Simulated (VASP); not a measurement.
# Face-centred cubic elements: equation of state

PBEsol, VASP 6.6.1. Volumes (times the given one): 0.91, 0.94, 0.97, 1, 1.03, 1.06, 1.09. Cutoff, mesh and other numerical settings are chosen for each system.

| System | Equilibrium volume (Å³/atom) | Bulk modulus (GPa) | Pressure derivative of the modulus | Volume at zero printed pressure (Å³/atom) |
|---|---|---|---|---|
| Al | 16.199 | 80.2 | 4.1 | 16.193 |
| Ni | 10.367 | 227.4 | 5.0 | 10.365 |
| Zn | 14.217 | 84.9 | 4.9 | 14.218 |
| Rh | 13.502 | 295.5 | 5.1 | 13.494 |
| Pt | 15.013 | 290.0 | 5.4 | 15.011 |

## Input for Al

INCAR:
```
SYSTEM = Al
GGA = PS
ISMEAR = 1
SIGMA = 0.05
LWAVE = .FALSE.
LCHARG = .FALSE.
ISIF = 2
NSW = 0
PREC = Accurate
LASPH = .TRUE.
LREAL = .FALSE.
ALGO = Normal
EDIFF = 1E-7
NELM = 120
GGA_COMPAT = .FALSE.
ENCUT = 620
```

KPOINTS:
```
Automatic mesh
0
Gamma
  18 18 18
  0 0 0
```

POSCAR.step1:
```
Al
1.0
    0.0000000000      1.9621415542      1.9621415542
    1.9621415542      0.0000000000      1.9621415542
    1.9621415542      1.9621415542      0.0000000000
Al
1
Direct
    0.0000000000      0.0000000000      0.0000000000
```

POSCAR.step2:
```
Al
1.0
    0.0000000000      1.9834708509      1.9834708509
    1.9834708509      0.0000000000      1.9834708509
    1.9834708509      1.9834708509      0.0000000000
Al
1
Direct
    0.0000000000      0.0000000000      0.0000000000
```

POSCAR.step3:
```
Al
1.0
    0.0000000000      2.0043510258      2.0043510258
    2.0043510258      0.0000000000      2.0043510258
    2.0043510258      2.0043510258      0.0000000000
Al
1
Direct
    0.0000000000      0.0000000000      0.0000000000
```

POSCAR.step4:
```
Al
1.0
    0.0000000000      2.0248050000      2.0248050000
    2.0248050000      0.0000000000      2.0248050000
    2.0248050000      2.0248050000      0.0000000000
Al
1
Direct
    0.0000000000      0.0000000000      0.0000000000
```

POSCAR.step5:
```
Al
1.0
    0.0000000000      2.0448538781      2.0448538781
    2.0448538781      0.0000000000      2.0448538781
    2.0448538781      2.0448538781      0.0000000000
Al
1
Direct
    0.0000000000      0.0000000000      0.0000000000
```

POSCAR.step6:
```
Al
1.0
    0.0000000000      2.0645171409      2.0645171409
    2.0645171409      0.0000000000      2.0645171409
    2.0645171409      2.0645171409      0.0000000000
Al
1
Direct
    0.0000000000      0.0000000000      0.0000000000
```

POSCAR.step7:
```
Al
1.0
    0.0000000000      2.0838128120      2.0838128120
    2.0838128120      0.0000000000      2.0838128120
    2.0838128120      2.0838128120      0.0000000000
Al
1
Direct
    0.0000000000      0.0000000000      0.0000000000
```

Commands (each step's output is kept before the next begins):
```
cat potpaw_PBE.64/Al/POTCAR > POTCAR
cp POSCAR.step1 POSCAR
mpirun -np 1 vasp_std > vasp.out
cp POSCAR.step2 POSCAR
mpirun -np 1 vasp_std > vasp.out
cp POSCAR.step3 POSCAR
mpirun -np 1 vasp_std > vasp.out
cp POSCAR.step4 POSCAR
mpirun -np 1 vasp_std > vasp.out
cp POSCAR.step5 POSCAR
mpirun -np 1 vasp_std > vasp.out
cp POSCAR.step6 POSCAR
mpirun -np 1 vasp_std > vasp.out
cp POSCAR.step7 POSCAR
mpirun -np 1 vasp_std > vasp.out
```

Run times: 5 timed runs behind this (PBEsol equation of state) needed 94 s to 4.7 min of wall time each (median 2.2 min), on 1 to 4 MPI ranks of various AMD EPYC and Intel Xeon processors. The hosts were shared, so the times are rough.
